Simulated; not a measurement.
This script for the program through its Python package starts 2 runs on TiAu, space group Pm-3m. What input does the engine get in each?

The script, `tiau.py`:
```python
"""Point defect (antisite) in TiAu."""

import dft as az
from ase import Atoms
import numpy as np

atoms = Atoms(
    ["Ti", "Au"],
    scaled_positions=[
        (0.5, 0.5, 0.5),
        (0.0, 0.0, 0.0),
    ],
    cell=[
        (3.254, 0.0, 0.0),
        (0.0, 3.254, 0.0),
        (0.0, 0.0, 3.254),
    ],
    pbc=True,
)
tiau = az.Crystal.from_ase(atoms)
host = tiau.supercell(2)
defective = host.substitution("Au", at=(0.5, 0.5, 0.5), replaces="Ti")

def settled(structure):
    return (
        structure.calculation()
        .functional(az.Functional.LDA)
        .pseudopotentials("paw")
        .kpoints(2, 2, 2)  # sampling of the Brillouin zone
        .occupations("fermi_dirac", width=0.1)
        .band_table()  # levels at the mesh points
    )


perfect = settled(host).run(threads=1, pin="off").report
base = settled(defective).relax(force_tolerance=0.03, max_steps=40)
done = base.run(threads=1, pin="off")
rep = done.report

n_host, n_defect = len(perfect["lattice"]["sites"]), len(rep["lattice"]["sites"])
print(f"perfect cell: {n_host} atoms, F = {perfect['free_energy_ev']:.4f} eV")
print(f"defect cell:  {n_defect} atoms, F = {rep['free_energy_ev']:.4f} eV")
# chemical potentials are still to be added to this difference
print(f"difference {rep['free_energy_ev'] - perfect['free_energy_ev']:.4f} eV (no chemical potentials)")

start = np.array([site.position for site in defective.resolved().sites])
step = np.array([site.position_frac for site in done.lattice.sites]) - start
moved = np.linalg.norm((step - np.round(step)) @ done.lattice.cell_ang, axis=1)
print("relaxation by atom (A):", " ".join(f"{site.symbol}:{d:.3f}" for site, d in zip(done.lattice.sites, moved)))

for label, run in (("perfect", perfect), ("defect", rep)):
    levels, filled = np.array(run["eigenvalues_ev"][0]), np.array(run["occupations"][0])
    top = int(np.argmin(np.abs(levels - run["fermi_energy_ev"])))
    window = slice(max(top - 3, 0), top + 4)
    print(label, "levels near E_F at the first k-point:", ", ".join(f"{e - run['fermi_energy_ev']:.2f} ({f:.2f})" for e, f in zip(levels[window], filled[window])))
```

Run 1:
```yaml
crystal:
  lattice:
    - [3.254, 0.0, 0.0]
    - [0.0, 3.254, 0.0]
    - [0.0, 0.0, 3.254]
  atoms:
    - { symbol: Ti, position: [0.5, 0.5, 0.5] }
    - { symbol: Au, position: [0.0, 0.0, 0.0] }
  supercell: [2, 2, 2]
kpoints:
  mp_grid:
    grid: [2, 2, 2]
hamiltonian:
  xc: lda
  pseudopotentials:
    kind: paw
scf:
  occupations:
    method: fermi_dirac
    width: 0.1
output:
  eigenvalues: true
```

Run 2, against run 1:
```diff
+  defects:
+    - { substitution: { at: 0, symbol: Au } }
+relax:
+  f_tol: 0.03
+  max_steps: 40
```

`python tiau.py` gives:
```text
DeckWarning: basis.ecutwfc = 420 eV, auto-derived from the records' recommended cutoffs: set by Ti (normal level)
DeckWarning: basis.ecutwfc = 420 eV, auto-derived from the records' recommended cutoffs: set by Au (normal level)
perfect cell: 16 atoms, F = -122527.7929 eV
defect cell:  16 atoms, F = -132942.3595 eV
difference -10414.5666 eV (no chemical potentials)
relaxation by atom (A): Au:0.000 Au:0.095 Ti:0.000 Au:0.095 Ti:0.000 Au:0.095 Ti:0.000 Au:0.095 Ti:0.000 Au:0.095 Ti:0.000 Au:0.095 Ti:0.000 Au:0.095 Ti:0.000 Au:0.095
perfect levels near E_F at the first k-point: -0.35 (1.94), -0.35 (1.94), -0.35 (1.94), 0.19 (0.25), 0.19 (0.25), 0.19 (0.25), 0.19 (0.25)
defect levels near E_F at the first k-point: -0.28 (1.88), -0.22 (1.80), -0.22 (1.80), 0.16 (0.32), 0.16 (0.32), 0.16 (0.32), 0.41 (0.03)
```
(Warnings from the package without file and line.)

What to keep in mind:
- Absolute energies stand on the zero of these potentials, so only differences at equal settings mean something. A total without «per atom» is that of the whole cell that was run.
- The computed bands are complete only to about 1.1 eV above the Fermi level.
- For a metal this mesh is far too coarse, so the numbers only illustrate the procedure.
- The difference holds no chemical potentials.
- Errors of mesh and smearing per atom add up over the supercell, so the energy can be off by tenths of an eV.
- Each cell's levels count from its own Fermi level and aren't aligned; one k-point can hide that the defect cell is metallic.
- The starting cell is as deposited in a crystallographic database; the results hold for this polymorph, which needn't be the stable one.
- Gaps and levels are Kohn-Sham values on a finite set of k-points, without spin-orbit coupling.
- The supercell is small, so the defect meets its images and the energies aren't those of an isolated defect; a partly filled defect level may also lower its energy by spin or distortion. For a charged cell the difference holds no correction, alignment or term for the electrons' reservoir.
- Hardware and time: 43 s on 1 thread of Arm Neoverse V1, on a shared host, peak memory 0.66 GiB.
